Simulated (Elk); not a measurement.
## Bands of Sb

```xyz
2
Lattice="3.1646 0.0000 0.0000 0.0000 4.3438 0.0000 -0.1277 0.0000 4.4059" Properties=species:S:1:pos:R:3 pbc="T T T"
Sb    2.9300    3.2578    3.3641
Sb    0.1070    1.0859    1.0418
```

Atoms are numbered in the order listed.

The cell is the one relaxed in the Materials Project (mp-632286), not relaxed further here; entries there can be hypothetical.

No spin–orbit coupling, which matters for the heavy atoms here.

Theory: Elk 11.2.3 with local patches, DFT, PBE, all-electron APW+lo, Dirac cores, scalar-relativistic bands.

Numerical set-up: a Γ-centred 10×8×8 k mesh, Fermi–Dirac smearing of 0.0544 eV, R·Kmax = 8 on the mean sphere radius, lmax = 10, no spin polarisation; no run of a second program bears this one out, and levels, gaps and moments can depend on Elk's basis and start.

Points in fractions of the reciprocal vectors of this cell: Γ (0, 0, 0), Z (0, 0.5, 0), D (0, 0.5, 0.5), B (0, 0, 0.5), A (-0.5, 0, 0.5), E (-0.5, 0.5, 0.5), C2 (-0.5, 0.5, 0). The path joins them by straight lines in the order Γ–Z–D–B–Γ–A–E–Z–C2; legs that retrace an earlier one aren't tabulated. Energies are in eV from the Fermi level.

Q: Is there a gap?

A: none: bands cross the Fermi level, a metal.

Q: List the levels between -14 and 8 eV at the symmetry points.

A: 
Γ: -12.27, -7.18, -3.45, -3.34, 2.13, 2.96, 3.43, 3.66, 5.76, 7.31, 7.85
Z: -10.47 (×2), -1.40 (×2), -0.65 (×2), 4.52 (×2)
D: -9.81 (×2), -5.44 (×2), 4.85 (×2), 5.46 (×2)
B: -10.82, -10.16, -1.56, -0.81, -0.74, -0.58, 4.14, 4.86, 7.97
A: -8.62, -7.87, -4.08, -3.59, 0.19, 1.14, 1.52, 1.61, 5.65, 6.03, 6.50, 7.01
E: -7.50 (×2), -3.54 (×2), -3.32 (×2), 2.06 (×2), 7.55 (×2)
C2: -8.22 (×2), -3.81 (×2), 0.42 (×2), 1.60 (×2), 5.70 (×2), 6.66 (×2)

Cost: the Elk run behind this (2 atoms in its input) took 3.9 min of wall time on one thread (processor not recorded). Launch command: `OMP_NUM_THREADS=1 elk`.
